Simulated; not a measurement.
## Property card for CrTe2

These are results of DFT r2SCAN, scalar-relativistic, plane waves, PAW, not measurements.

Plane waves to 500 eV, a k mesh through Γ of 12×12×8 on the computed 3-atom cell and Gaussian smearing (0.10 eV); collinear spin from starting moments 3.29 -0.21 -0.21 μB.

The structure is relaxed at this level of theory with its symmetry kept. Whether it is the stable form of this composition wasn't checked.

Symmetry: P-3m1, No. 164, trigonal system. The conventional cell has a = 3.857 Å, b = 3.857 Å, c = 6.254 Å, α = 90.00°, β = 90.00°, γ = 120.00°. Cr (site symmetry -3m) is surrounded by 6 Te at 2.71 Å. Around Te (site symmetry 3m) lie 3 Cr at 2.71 Å.

```json
{
 "Volume per atom": "26.86 Å³",
 "Formation energy from the elements' standard states (uncorrected)": "-0.362 eV/atom",
 "Generalised Kohn–Sham band gap": "none (metal)",
 "Density of states at the Fermi level": "1.33 states/eV per cell",
 "Löwdin character within 0.5 eV of the Fermi level": "Te 5p 70 %, Cr 3d 25 %",
 "Bader charges (e)": "Cr (1 in the cell) 0.94, Te (2 in the cell) -0.47",
 "Total moment": "2.59 μB per cell",
 "Site moments (μB; atoms counted from 1 over the whole cell)": "Cr (atom 1) 2.99, Te (atom 2) -0.19, Te (atom 3) -0.19"
}
```

The state reached may not be the lowest one. Spin-orbit coupling is left out, which matters for the bands of heavy elements. The cell holds one magnetic atom, so it can only be ferromagnetic; an antiferromagnetic order may lie lower. The cell holds layers, and where no dispersion correction was added their binding is poorly described.

Only this magnetic start was tried.

Cost: 1 run of about 4.1 core-minutes, on Arm Neoverse V1 (shared hosts).